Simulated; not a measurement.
Debugging a convergence test of the plane-wave cutoff of Hg, space group P6_3/mmc (the DFT code, driven from Python).

The script reads `POSCAR`:
```text
Hg
1.0
   3.44194099    0.00000000    0.00000000
  -1.72097049    2.98080834    0.00000000
   0.00000000    0.00000000   11.06233131
Hg
4
Direct
   0.00000000    0.00000000    0.00000000
   0.33333333    0.66666667    0.25000000
   0.00000000    0.00000000    0.50000000
   0.66666667    0.33333333    0.75000000
```

`hg_ecut.py`:
```python
import dft as az
from ase.io import read
import pandas as pd

XC = 'pbesol'
K_DENSITY = 3.1
WIDTH_EV = 0.15
EXTRA_BANDS = -2

atoms = read('POSCAR', format='vasp')
cell = az.Crystal.from_ase(atoms)

job = cell.calculation()
job = job.functional(XC)
job = job.kpoints(density=K_DENSITY)
job = job.occupations(az.OccupationsMethod.FERMI_DIRAC, width=WIDTH_EV)
job = job.scf(extra_bands=EXTRA_BANDS)
job = job.forces()
job = job.stress()

rows = []
for value in [300, 350, 400, 450, 500]:
    summary = job.basis(value).run().report
    rows.append((value, summary['free_energy_ev'] / len(summary['lattice']['sites']), summary['n_iterations'], sum(summary['stress_gpa'][i][i] for i in range(3)) / 3, max(abs(f) for row in summary['forces_ev_ang'] for f in row), summary['n_pw']))

table = pd.DataFrame(rows, columns=['cutoff (eV)', 'F/atom (eV)', 'iterations', 'P (GPa)', 'max component (eV/A)', 'plane waves'])
print(table.round(5).to_string(index=False))

for row in rows[:-1]:
    shift = 1000 * (row[1] - rows[-1][1])
    print(f'{row[0]}: {shift:+.2f} meV/atom' + ('  (within 2 meV)' if abs(shift) < 2 else ''))
```

Running `python hg_ecut.py` prints:
```text
Traceback (most recent call last):
  File "hg_ecut.py", line 23, in <module>
    summary = job.basis(value).run().report
              ~~~~~~~~~~~~~~~~~~~~^^
  ...
dft.RefusalError: YAML parse error: error: line 19 column 18: invalid u64
  --> <input>:19:18
   |
17 |   xc: pbesol
18 | scf:
19 |   n_extra_bands: -2
   |                  ^ invalid u64
20 |   occupations:
21 |     method: fermi_dirac
   |
```
(Library frames cut from the traceback.)

What is wrong, and how is it mended?

The fault: a negative count of extra bands. The correction:

```diff
--- before
+++ after
@@ -7,3 +7,2 @@
 WIDTH_EV = 0.15
-EXTRA_BANDS = -2
 
@@ -16,3 +15,2 @@
 job = job.occupations(az.OccupationsMethod.FERMI_DIRAC, width=WIDTH_EV)
-job = job.scf(extra_bands=EXTRA_BANDS)
 job = job.forces()
```

The mended script runs so:

Output of `python hg_ecut.py`:
```text
DeckWarning: basis.ecutwfc = 300 eV is below the records' recommended 420 eV, and the density's cutoff is lower with it unless basis.ecutrho_ratio is high enough to keep the records' density cutoff: compare with a run at a higher cutoff
DeckWarning: basis.ecutwfc = 350 eV is below the records' recommended 420 eV, and the density's cutoff is lower with it unless basis.ecutrho_ratio is high enough to keep the records' density cutoff: compare with a run at a higher cutoff
DeckWarning: basis.ecutwfc = 400 eV is below the records' recommended 420 eV, and the density's cutoff is lower with it unless basis.ecutrho_ratio is high enough to keep the records' density cutoff: compare with a run at a higher cutoff
 cutoff (eV)  F/atom (eV)  iterations  P (GPa)  max component (eV/A)  plane waves
         300 -13667.82254           7 -2.57727                   0.0         1339
         350 -13667.93577           7 -2.72188                   0.0         1665
         400 -13667.93936           7 -2.72298                   0.0         2101
         450 -13667.94042           7 -2.72223                   0.0         2433
         500 -13667.94107           7 -2.72122                   0.0         2885
300: +118.53 meV/atom
350: +5.30 meV/atom
400: +1.71 meV/atom  (within 2 meV)
450: +0.65 meV/atom  (within 2 meV)
```
(Warnings from the package without file and line.)

Notes:
- For a metal this k-point mesh is coarse: on a finer one energies can move by several to tens of meV an atom and pressures by half a GPa or more, differences at one mesh by less.
- A Fermi-Dirac width this large means warm electrons, whose thermal share enters the free energy.
- Forces vanish by symmetry here and test nothing.
- Pressure is positive in compression.
- Spin-orbit coupling, which matters for elements this heavy, is left out.
- This isn't the structure that Hg takes at ambient conditions.
- Shifts are counted from the last row, which is itself no proven limit.
- Run time: 20 s on 1 thread of Arm Neoverse V1, with other jobs on the host, peak memory 0.55 GiB.
